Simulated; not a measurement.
## ¹¹⁵In nuclear quadrupole resonance in MgIn2O4

Cell: a computed structure from the Materials Project (it need not be an observed phase), whose atoms a relaxation with PBE at fixed cell left in place.

```cif
data_MgIn2O4
_symmetry_space_group_name_H-M 'Fd-3m:1'
_symmetry_Int_Tables_number 227
_cell_length_a 9.0597
_cell_length_b 9.0597
_cell_length_c 9.0597
_cell_angle_alpha 90.000
_cell_angle_beta 90.000
_cell_angle_gamma 90.000
loop_
_atom_site_label
_atom_site_type_symbol
_atom_site_symmetry_multiplicity
_atom_site_Wyckoff_symbol
_atom_site_fract_x
_atom_site_fract_y
_atom_site_fract_z
Mg Mg 8 b 0.2500 0.2500 0.7500
In In 16 c 0.6250 0.3750 0.8750
O O 32 e 0.8691 0.8691 0.3691
```

One atom of each set is listed; the run and its k-mesh use a cell of 14 atoms with edges of 6.41, 6.41, 6.41 Å.

Method: Kohn–Sham DFT, PBE, plane waves and PAW, scalar-relativistic, 420 eV cutoff, Γ-centred 4×4×4 k-points, Fermi–Dirac smearing 0.02 eV.

¹¹⁵In: I = 9/2, Q = 772.0 mb (year-2017 value). Static lattice, zero field.

Question: At which frequencies do the ¹¹⁵In NQR lines lie?

Answer: For I = 9/2 and η = 0 the lines are |C_Q|/24 times 1, 2, 3 and 4; η shifts the lowest up most.

```csv
site,atoms,V_zz (10²¹ V/m²),C_Q (MHz),η,line frequencies (MHz)
In,4,-1.54,-28.8,0.00,"1.20, 2.40, 3.60, 4.80"
```

Question: And for ¹¹³In (I = 9/2, Q = 761.0 mb) on In?

Answer: C_Q scales with Q to -28.4 MHz, with lines at 1.18, 2.37, 3.55, 4.73 MHz.

An axis of threefold or higher order runs through In, so V_zz lies along it and η is zero.

Without spin–orbit coupling (the program notes it for In) the gradients can shift by some per cent, and by up to a factor of two, as the program warns.

The relaxation (2 steps) took 24 s of wall time (24 s of CPU time) and 0.52 GiB at its peak, on 1 thread of Arm Neoverse N1 (aarch64; 8 cores open to the job, memory cap 2.5 GiB, no GPU), a shared host with a load of 0.4 a core.
